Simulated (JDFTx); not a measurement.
BaO:

```xyz
2
Lattice="0.0000 2.7500 2.7500 2.7500 0.0000 2.7500 2.7500 2.7500 0.0000" Properties=species:S:1:pos:R:3 pbc="T T T"
Ba    0.0000    0.0000    0.0000
O     2.7500    2.7500    2.7500
```

Base run:

- Program: JDFTx 1.7.0 (patched build)
- Functional: HLE16
- Potentials or basis: PseudoDojo-SR-PBE-0.5-standard
- Cutoff: 1143 eV
- Density cutoff: 9143 eV
- k mesh: 8 × 8 × 8
- Occupations: fermi-dirac, width 0.05 eV
- Spin: no spin polarisation

Its results: band gap on the k mesh 3.52 eV, direct; pressure -6.8 GPa.

**Question.** After a change of settings the same cell gave: band gap on the k mesh 2.10 eV, direct; pressure 6.2 GPa. Which change was it?
A. functional from HLE16 to BLYP
B. functional from HLE16 to PBEsol; potentials or basis from PseudoDojo-SR-PBE-0.5-standard to PseudoDojo-SR-PBEsol-0.4.1-standard with smoothed tails
C. functional from HLE16 to HSE06; cutoff from 1143 eV to 980 eV; density cutoff from 9143 eV to 7837 eV; k mesh from 8 × 8 × 8 to 3 × 3 × 3
D. functional from HLE16 to r2SCAN; potentials or basis from PseudoDojo-SR-PBE-0.5-standard to SG15-PBE-1.2; cutoff from 1143 eV to 1088 eV; density cutoff from 9143 eV to 8708 eV

**Answer.** A.

Caveats: the empty levels aren't tightly converged; the potentials were made for another functional, which shifts forces and pressure; spin-orbit coupling is left out, which moves the levels of the heavy elements; the potentials were made for a functional far from this one (some runs).

Runs at the PBE level aren't shown here.

Timing: 8 timed runs behind this (inputs of 2 atoms) took 18 s to 9.8 min of wall time each (median 2.4 min), on one thread of Arm Neoverse V1 or Intel Xeon 6975P-C (Granite Rapids). Of these: PBEsol band structure, 18 s; PBEsol single point, 1.8 min; BLYP single point, 2.3 min; HLE16 single point, 2.5 min; r2SCAN single point, 4.3 min; HSE06 single point, 9.8 min. Each time covers all that its run computed. The hosts were shared, so the times are rough.
